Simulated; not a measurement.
Density of states of MnSe (Fm-3m, a = 5.382 Å, b = 5.382 Å, c = 5.382 Å, α = 90.00°, β = 90.00°, γ = 90.00°), in states per eV and primitive cell, averaged over bins of 0.5 eV. The calculation used DFT PBE, scalar-relativistic, plane waves, PAW.

Cutoff 420 eV; k points 14×14×14 on the computed 2-atom cell (Γ-centred); Gaussian smearing, width 0.10 eV; collinear spin from starting moments 4.6 0.11 μB.

The cell is relaxed at this level. The states (both spins) are summed by tetrahedra on a 21×21×21 mesh at the self-consistent density. Energies are bin centres; the table starts no lower than −8 eV and ends at 6 eV, or lower where the solved bands end.

It is a metal at this level.

```tsv
E − E_F (eV)	total	Mn 3d down	Mn 3d up	Se 4p up	Se 4p down	Mn 4s up	Mn 4s down
-6.80	0.17	0.00	0.02	0.11	0.00	0.04	0.00
-6.30	0.66	0.01	0.09	0.36	0.07	0.10	0.02
-5.80	1.32	0.02	0.15	0.65	0.30	0.09	0.07
-5.30	1.50	0.06	0.13	0.30	0.85	0.02	0.10
-4.80	2.24	0.03	0.99	0.87	0.26	0.02	0.03
-4.30	1.90	0.05	0.82	0.52	0.44	0.01	0.02
-3.80	1.32	0.10	0.41	0.16	0.59	0.00	0.02
-3.30	3.83	0.34	1.98	0.11	1.32	0.01	0.02
-2.80	4.31	0.16	3.21	0.21	0.60	0.07	0.00
-2.30	1.47	0.05	0.80	0.29	0.21	0.06	0.00
-1.80	0.97	0.01	0.43	0.38	0.08	0.03	0.00
-1.30	0.77	0.00	0.29	0.41	0.01	0.02	0.00
-0.80	0.64	0.04	0.22	0.34	0.00	0.01	0.00
-0.30	0.78	0.22	0.17	0.31	0.01	0.00	0.00
0.20	1.29	0.77	0.14	0.27	0.02	0.00	0.01
0.70	2.55	2.31	0.00	0.00	0.05	0.03	0.05
1.20	4.05	3.64	0.00	0.01	0.14	0.05	0.11
1.70	1.29	0.93	0.00	0.02	0.16	0.07	0.03
2.20	0.92	0.50	0.00	0.03	0.15	0.09	0.04
2.70	0.78	0.29	0.00	0.04	0.13	0.12	0.06
3.20	0.63	0.02	0.01	0.07	0.02	0.16	0.08
3.70	0.92	0.02	0.01	0.10	0.03	0.21	0.11
4.20	0.77	0.04	0.00	0.04	0.06	0.07	0.15
4.70	0.92	0.04	0.00	0.03	0.06	0.05	0.15
5.20	0.96	0.03	0.00	0.03	0.06	0.05	0.12
5.70	1.24	0.02	0.01	0.03	0.04	0.04	0.07
```

The columns after the total are the main Löwdin projections on the occupied valence shells of the potentials; 2 others are left out. The rest of the total lies in those, in shells that are empty in the free atom, which aren't projected, and between the atoms.

The cell holds one magnetic atom, so it can only be ferromagnetic; an antiferromagnetic order may lie lower.

Only this magnetic start was tried.

Time and hardware: 3 timed runs behind this (inputs of 2 to 29 atoms) took 9.8 to 96 s of wall time each, on 1 to 10 threads of Arm Neoverse V1 or Intel Xeon Platinum 8259CL (Skylake/Cascade Lake), where recorded. Launch command of the longest: `dft run input.yaml --threads 10 --pin off --max-ram 40960MiB --backend cpu --events-out ev --progress --plain --runs-dir out`. Some hosts were shared, and the program was a development build.
